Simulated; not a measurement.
The elements of this relaxed trial crystal are hidden behind letters.

```
lattice vectors (Å)
  -3.5478    3.5478    4.1403
   3.5478   -3.5478    4.1403
   3.5478    3.5478   -4.1403
fractional positions
X 0.7732 0.7732 0.5463
X 0.2268 0.2268 0.4537
X 0.7732 0.2268 0.0000
X 0.2268 0.7732 0.0000
Z 0.8243 0.8243 0.0000
Z 0.1757 0.1757 0.0000
Z 0.5000 0.5000 0.0000
```

Level of theory: DFT PBE, scalar-relativistic, plane waves, PAW. Cutoff 420 eV, Γ-centred 8×8×8 mesh (7-atom cell), Gaussian smearing of 0.10 eV, no spin polarisation.

| Item | Value |
| --- | --- |
| Space group | I4/mmm (No. 139) |
| Conventional cell | a = 7.096 Å, c = 8.281 Å |
| Volume per atom | 29.78 Å³ |
| Density | 8.73 g/cm³ |
| Energy over the elements | +0.18 eV/atom |
| Gap on the 8×8×8 mesh of the 7-atom cell | 0 eV (a metal) |

Energies are uncorrected and count from the elements' standard states at the same level.

Task: X is a p-block element of period 5 and Z is a d-block element of period 6. Which elements are they?

Result: X = Te, Z = Pt, so the formula is Te4Pt3. Density times volume gives a mean mass of 8.73 × 29.78/1.6605 = 156.6 u per atom, and this set has 156.5 u. Te has 3 Pt at 2.70–2.74 Å and 2 Te at 3.22 Å; around Pt on a site of symmetry 4mm lie 1 Pt at 2.69 Å, 4 Te at 2.70 Å and 1 Pt at 2.91 Å; Pt on a site of symmetry 4/mmm is surrounded by 2 Pt at 2.69 Å and 4 Te at 2.74 Å. Other sets within the hints have nearly the same mass, so mass alone doesn't settle it; this one was computed.

Spin–orbit coupling, which can matter for Pt and Te, is left out. A structure relaxed within its symmetry needn't be a true minimum. Another cell of Te4Pt3 relaxed alike, in R-3m (a cell as deposited in COD), lies 0.55 eV/atom lower, so this cell isn't the stable form at this level.

Wall time of the runs with 7 atoms in the input, where recorded: PBE single point, 12 s; PBE cell relaxation (3 runs), 2.6 to 9.3 min each. They ran on one thread of Intel Xeon Platinum 8259CL (Skylake/Cascade Lake). Launch command: `dft run input.yaml --threads 1 --pin off --max-ram 2560MiB --backend cpu --events-out ev --progress --plain --runs-dir out`. Each time covers all that its run computed. The hosts were shared, so the times are rough. The program was a development build.
